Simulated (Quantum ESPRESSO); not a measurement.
Input of a Quantum ESPRESSO 7.5 run:

pw.in

```
&CONTROL
  calculation = 'scf'
  prefix = 'pwscf'
  outdir = './tmp'
  pseudo_dir = './pseudo'
  tprnfor = .true.
  tstress = .true.
  disk_io = 'low'
/
&SYSTEM
  ibrav = 0
  nat = 2
  ntyp = 2
  ecutwfc = 55
  ecutrho = 440
  nbnd = 9
  occupations = 'smearing'
  smearing = 'fd'
  degauss = 0.00367493
/
&ELECTRONS
  conv_thr = 4d-10
  electron_maxstep = 120
  mixing_beta = 0.5
/
ATOMIC_SPECIES
As    74.9216 As.pbe-n-rrkjus_psl.0.2.UPF
Al    26.9815 Al.pbe-n-kjpaw_psl.1.0.0.UPF
CELL_PARAMETERS angstrom
   0.0000000000    2.6484560000    2.6484560000
   2.6484560000    0.0000000000    2.6484560000
   2.6484560000    2.6484560000    0.0000000000
ATOMIC_POSITIONS crystal
As     0.0000000000    0.0000000000    0.0000000000
Al     0.5000000000    0.5000000000    0.5000000000
K_POINTS automatic
9 9 9 0 0 0
```

The input pp_density.in:

```
&INPUTPP
  prefix = 'pwscf'
  outdir = './tmp'
  filplot = 'density.dat'
  plot_num = 0
/
&PLOT
  nfile = 1
  filepp(1) = 'density.dat'
  iflag = 3
  output_format = 6
  fileout = 'density.cube'
/
```

File pp_potential.in:

```
&INPUTPP
  prefix = 'pwscf'
  outdir = './tmp'
  filplot = 'potential.dat'
  plot_num = 11
/
&PLOT
  nfile = 1
  filepp(1) = 'potential.dat'
  iflag = 3
  output_format = 6
  fileout = 'potential.cube'
/
```

Potentials or basis: SSSP 1.3 efficiency PBE.

Run with:

```console
$ OMP_NUM_THREADS=1 pw.x -in pw.in > pw.out
$ OMP_NUM_THREADS=1 pp.x -in pp_density.in > pp_density.out
$ OMP_NUM_THREADS=1 pp.x -in pp_potential.in > pp_potential.out
```

Question: Estimate the pressure.

Answer: 0.3 GPa.

Question: Predict the band gap on the k mesh.

Answer: None (metal or under the smearing width).

A run of the PBE single point behind this (2 atoms in its input) took 19 s (wall time) on one thread of Intel Xeon Platinum 8488C (Sapphire Rapids). The host was shared with other jobs.
